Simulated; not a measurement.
Runs of the program on TiS2. Symmetry: P-3m1, No. 164, trigonal system. The conventional cell has a = 3.412 Å, b = 3.412 Å, c = 5.695 Å, α = 90.00°, β = 90.00°, γ = 120.00°. Ti (site symmetry -3m) has 6 S at 2.43 Å as nearest neighbours. Around S (site symmetry 3m) lie 3 Ti at 2.43 Å.

| task | level | potentials or basis | U | cutoff (eV) | smearing | driver | hubbard projectors | double counting | points for each segment of the path | gap on the mesh (eV) | pressure (GPa) | largest force (eV/Å) |
| --- | --- | --- | --- | --- | --- | --- | --- | --- | --- | --- | --- | --- |
| density of states | PBEsol+D4+U | NC or PseudoDojo by element | Ti d U = 4.5 eV | 1143 | fermi-dirac 0.1 eV | chain | all-electron-ortho-atomic | amf | - | - | -3.7 | 0.32 |
| projected density of states | RPBE+D3(BJ)+U | built-in PAW | Ti d U = 7 eV | 420 | methfessel-paxton 0.1 eV | chain | ortho-atomic (the default) | fll (the default) | - | 1.54 | -4.7 | 0.13 |
| band structure | revPBE+D4 | SPMS NC | - | 707 | fermi-dirac 0.15 eV | chain | - | - | 14 | none | (b) | (a) |
| projected density of states | RPBE+D3(BJ)+U | built-in PAW | Ti d U = 7 eV | 420 | methfessel-paxton 0.1 eV | - | ortho-atomic (the default) | fll (the default) | - | 1.54 | -4.7 | 0.13 |

Alike in all rows: no spin polarisation; cell as given; k mesh 9 × 9 × 5.

Q: Estimate the missing entries.

A: (a) 0.11; (b) -3.1.

Caveats: the potentials were made for another functional, which shifts forces and pressure (some runs); odd divisions of the mesh miss points on the zone boundary, where band edges often lie, so the gap on the mesh can be too wide (some runs); pairwise dispersion overbinds metals, which lowers pressure and volume (some runs); the PAW data sets come from PBE, with cores solved anew for the run's functional, which leaves a small shift of forces and pressure (some runs).

A k mesh can miss the band edges.

A gap of «none» marks a metal or a gap under the smearing width.

Runs at the PBE level aren't shown here.

Time and hardware: 4 timed runs behind this (inputs of 3 atoms) took 4.7 to 12 s of wall time each, on 2 threads of Arm Neoverse V2. Of these: revPBE+D4 band structure, 7.2 s. The hosts were shared, and the program was a development build.
